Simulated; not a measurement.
The cell is COD entry 9008916, as deposited and not checked against the literature; nothing was relaxed.

An input for TeRh: DFT, PBEsol, all-electron LAPW, scalar-relativistic.

Command: `dft run input.yaml --threads 1 --pin off --max-ram 4096MiB --backend cpu --events-out ev --progress --plain --runs-dir out` The run took 34 s on 1 thread of AMD EPYC 9R45 96-Core Processor (Zen 5), on a shared host, peak memory 0.81 GiB.

```yaml
crystal:
  lattice:
    - [3.9899994106, 0.0, 0.0]
    - [-1.9949997053, 3.4554408507, 0.0]
    - [0.0, 0.0, 5.66]
  atoms:
    - { symbol: Te, position: [0.3333333333, 0.6666666667, 0.25] }
    - { symbol: Te, position: [0.6666666667, 0.3333333333, 0.75] }
    - { symbol: Rh, position: [0.0, 0.0, 0.0] }
    - { symbol: Rh, position: [0.0, 0.0, 0.5] }
kpoints:
  mp_grid: { grid: [10, 10, 6] }
  band_path:
    path:
      - [0.0, 0.0, 0.0]
      - [0.5, 0.0, 0.0]
      - [0.3333333333, 0.3333333333, 0.0]
      - [0.0, 0.0, 0.0]
      - [0.0, 0.0, 0.5]
      - [0.5, 0.0, 0.5]
      - [0.3333333333, 0.3333333333, 0.5]
      - [0.0, 0.0, 0.5]
      - [0.5, 0.0, 0.5]
    npoints: 14
scf:
  occupations: { method: fermi_dirac, width: 0.05 }
hamiltonian:
  xc: pbesol
  pseudopotentials: { kind: all_electron, lapw: { basis_error: 0.001 } }
output:
  forces: true
  stress: true
  eigenvalues: true
  populations: true
  dos: { projected: true, de: 0.2, e_range: [-14, 8] }
```

Set-up and iterations as logged by the program (the results part is left out, to be predicted):

```
Te: projections on atomic orbitals take those of the free atom 1s2 2s2 2p6 3s2 3p6 3d10 4s2 4p6 4d10 5s2 5p4, of charge +0.00 (hamiltonian.pseudopotentials.projection_atoms)
Rh: projections on atomic orbitals take those of the free atom 1s2 2s2 2p6 3s2 3p6 3d10 4s2 4p6 4d8 5s1, of charge +0.00 (hamiltonian.pseudopotentials.projection_atoms)
LAPW: plane waves up to 8.471 Å⁻¹, error target 1.0e-3 eV per atom; small_component_spin mean_spin; Rh in spheres of 1.352 Å, 27 of its electrons in bands, Dirac shells []; Te in spheres of 1.351 Å, 24 of its electrons in bands, Dirac shells []
Engine: dft
Pseudopotentials: kind: all_electron
Pseudopotential: Te, LAPW, valence charge 24, Koelling and Harmon's equation, gaussian nucleus
Pseudopotential: Rh, LAPW, valence charge 27, Koelling and Harmon's equation, gaussian nucleus
Functional definition: PBEsol
  exchange = pbesol_x
  correlation = pbesol_c
Crystal: 4 atoms, lattice volume = 78.036 Å³
Basis set: ecut = 273.36466265467226 eV, 807 PW (Γ), exchange–correlation at level 2
Bands: 62, of which v1, the nominal top of the filled ones, is band 51 counted from 1 (50 counted from 0)
Symmetry: 24 space group operations
Space group: P63/mmc (ITA 194), of the structure as read, at distance tolerance 4.3e-5 Å
k-points: 56 of 600
Non-local potential: Te, projectors of the file, none
Non-local potential: Rh, projectors of the file, none
Initial density: superposition of atomic densities (chi_scale 0.1, normalization cell, long waves kept (reshape's long-wave potential 0.00 eV rms))
Initial wavefunctions: plane waves of lowest kinetic energy (no species holds an atomic orbital)
Functional: x = pbesol(κ = 0.804, μ = 0.12345679012345678), c = pbesol(β = 0.046)
iter 1 solved again at ethr=3.79e-4 eV; its pass at ethr=1.00e-1 eV (dr2=3.87e-1 eV) is discarded
SCF iter   1: F=—  HF=-629859.871649 eV  |F-HF|=—  |Δ(HF+E_count)|=         —  Δρ=2.15e-2  dr2=3.87e-1  ethr=3.79e-4  ⟨swp⟩=2.6  Hψ=22789  notcnv=0
iter 2 solved again at ethr=1.22e-5 eV; its pass at ethr=3.79e-4 eV (dr2=1.25e-2 eV) is discarded
SCF iter   2: F=—  HF=-629859.671740 eV  |F-HF|=—  |Δ(HF+E_count)|=   2.00e-1  Δρ=4.13e-3  dr2=1.25e-2  ethr=1.22e-5  ⟨swp⟩=2.0  Hψ=17859  notcnv=0
SCF iter   3: F=—  HF=-629859.546686 eV  |F-HF|=—  |Δ(HF+E_count)|=   1.25e-1  Δρ=1.80e-3  dr2=1.34e-3  ethr=1.22e-5  ⟨swp⟩=3.0  Hψ=11535  notcnv=0
SCF iter   4: F=—  HF=-629859.537067 eV  |F-HF|=—  |Δ(HF+E_count)|=         —  Δρ=4.58e-4  dr2=9.25e-5  ethr=1.32e-6  ⟨swp⟩=2.2  Hψ=10115  notcnv=0
the basis was enlarged: its passes take 813.5 KiB over the memory plan, 1 of 1 planned eigensolver slots
SCF iter   5: F=—  HF=-629859.536825 eV  |F-HF|=—  |Δ(HF+E_count)|=   2.42e-4  Δρ=8.70e-5  dr2=3.09e-6  ethr=9.07e-8  ⟨swp⟩=2.0  Hψ=10102  notcnv=0
SCF iter   6: F=—  HF=-629859.536815 eV  |F-HF|=—  |Δ(HF+E_count)|=   9.96e-6  Δρ=1.40e-5  dr2=1.01e-7  ethr=3.03e-9  ⟨swp⟩=2.5  Hψ=10142  notcnv=0
SCF iter   7: F=-629859.536815 eV  HF=-629859.536815 eV  |F-HF|=4.42e-9  |Δ(HF+E_count)|=   1.10e-7  Δρ=3.56e-6  dr2=7.35e-9  ethr=9.86e-11  ⟨swp⟩=2.1  Hψ=10109  notcnv=0
```

Problem. What pressure will this run report?

Solution. -0.21 GPa (positive in compression).

Problem. Is there a band gap?

Solution. none: bands cross the Fermi level, a metal.
